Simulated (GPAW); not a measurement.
Crystal: SnSb.

```
Sb Sn
1.0
     0.00000    3.45923    3.45923
     3.45923    0.00000    3.45923
     3.45923    3.45923    0.00000
Sb Sn
1 1
Cartesian
  1.7296 1.7296 1.7296
  0.0000 0.0000 0.0000
```

Measurements of this composition are mostly on another form, of space group No. 166.

Base run:

* Program: GPAW 26.7.0
* Functional: PBEsol
* Potentials or basis: PAW data sets generated in the run's folder for this functional
* Cutoff: 600 eV
* Basis: pw
* k mesh: 7 × 7 × 7
* Occupations: gaussian, width 0.02 eV
* Spin: no spin polarisation

Its results: band gap on the k mesh none (metal or under the smearing width); pressure -2.2 GPa.

**Question.** The run is repeated on the same cell with these changes: functional from PBEsol to BLYP; occupations from gaussian, width 0.02 eV to gaussian, width 0.05 eV. What comes out?

**Answer.** Band gap on the k mesh none (metal or under the smearing width); pressure 1.6 GPa.

Timing: of two timed runs behind this (inputs of 2 atoms), the shorter needed 19 s of wall time and the longer 20 s, on one thread of Intel Xeon Platinum 8488C (Sapphire Rapids). For example: PBEsol single point, 20 s. The hosts were shared with other jobs.
